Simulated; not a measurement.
**CsCaBr$_{3}$: the gap against volume**

CsCaBr$_{3}$, Pm-3m, a = 5.766 Å. The structure is a Materials Project entry; whether it is the stable form wasn't checked. The program: PBE, PAW, 420 eV, Γ-centred 4×4×4 mesh on 5 atoms, Gaussian smearing 0.02 eV; no spin polarisation. Symmetry fixes shape and atoms, so the cell is only scaled; x = ln(V/V0) with V0 = 38.337 Å³/atom. The gap is read at the mesh points alone.

```
      x gap y (eV)
-0.1278       4.685
-0.0943       4.671
-0.0619       4.575
-0.0305       4.483
 0.0000       4.394
 0.0296       4.308
 0.0583       4.224
 0.0953           ?
```

Problem. Fit a straight line to the other rows, give the volume deformation potential of the gap and its pressure coefficient, and predict the missing gap. B0 = 19.5 GPa.

Solution. Means x = -0.03237, y = 4.4771; Σ(Δx)² = 0.02693, ΣΔxΔy = -0.07085; the slope is their ratio. y = 4.3920 − 2.6310 x. The slope is the deformation potential a = dE_g/d ln V = -2.63 eV, and dE_g/dP = −a/B0 = 135 meV/GPa. These are means over the range: the known rows next to V0 give a = -2.9 eV and 150 meV/GPa, nearer the values at zero pressure. With a term in x² added, the coefficient of x becomes -2.985, 13 % more, which shows how far this figure hangs on the form. At x = 0.0953 the fit asked for gives 4.141 eV. The run gave 4.117 eV, so the fit is 0.024 eV too high, within twice the rms miss on the fitted rows (0.023 eV). Note that the conduction bottom alone changes its slope among the fitted rows, as when another band takes over that edge.

Spin-orbit coupling is left out, which matters for the bands of heavy elements. Semilocal functionals give gaps under the measured ones; changes of the gap mostly carry over better.

Symmetry holds off the tilts and polar distortions that many cubic perovskites undergo.

Wall time of the runs with 5 atoms in the input, where recorded: PBE single point (7 runs), 2.5 to 2.9 s each; PBE cell relaxation, 12 s. They ran on one thread of Intel Xeon Platinum 8375C (Ice Lake). Launch command: `dft run input.yaml --threads 1 --pin off --max-ram 2560MiB --backend cpu --events-out ev --progress --plain --runs-dir out`. Each time covers all that its run computed. The hosts were shared, and the program was a development build.
